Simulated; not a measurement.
What DFT gives for YCuO$_{2}$

```
CELL_PARAMETERS angstrom
3.49439 0.00000 0.00000
-1.74719 3.02623 0.00000
0.00000 0.00000 11.26021
ATOMIC_POSITIONS crystal
Y 0.00000 0.00000 0.00000
Y 0.00000 0.00000 0.50000
O 0.33330 0.66670 0.09050
O 0.66660 0.33330 0.59050
O 0.33330 0.66670 0.40950
O 0.66670 0.33340 0.90950
Cu 0.33330 0.66670 0.25000
Cu 0.66660 0.33330 0.75000
```

Single point with r2SCAN, collinear spin. Cutoff 500 eV, PAW datasets, 8×8×2 Γ-centred k mesh, fermi-dirac filling (width 0.0129 eV).

The state carries no moments; the state need not be the lowest.

(1) Is the cell too large or too small?

(2) Metal or insulator? Give the gap.

(3) What do density and ELF say about some of the short contacts?

(4) Are the atoms at rest?

(5) How is the charge shared?

Origin: a database entry at a rescaled volume. Caveats: the input typed no starting moments.

## Answers

(1) The pressure is 3.8 GPa (compression positive), so with the atoms held at these fractions the cell would first expand.

(2) The gap is 2.97 eV, indirect or between spins (the least direct gap found is 3.02 eV). A semilocal functional usually gives too small a gap.

(3) O–Cu at 1.80 Å: least valence density 0.92 e/Å³ and ELF 0.24 there. Y–O at 2.26 Å: least valence density 0.44 e/Å³ and ELF 0.15 there. Both are smooth PAW fields, read partly inside the augmentation spheres.

(4) Nearly at rest: the largest force is 0.037 eV/Å.

(5) Bader charges in e: Y +2.22, Cu +0.54, O -1.38. In the mean Y gives up most and O takes most.

Cost: the run behind this (8 atoms in its input) took 2.8 min on one thread (processor not recorded). Launch command: `dft run input.yaml --threads 1 --pin off --max-ram 2560MiB --backend cpu --events-out ev --progress --plain --runs-dir out`. The program was a development build.
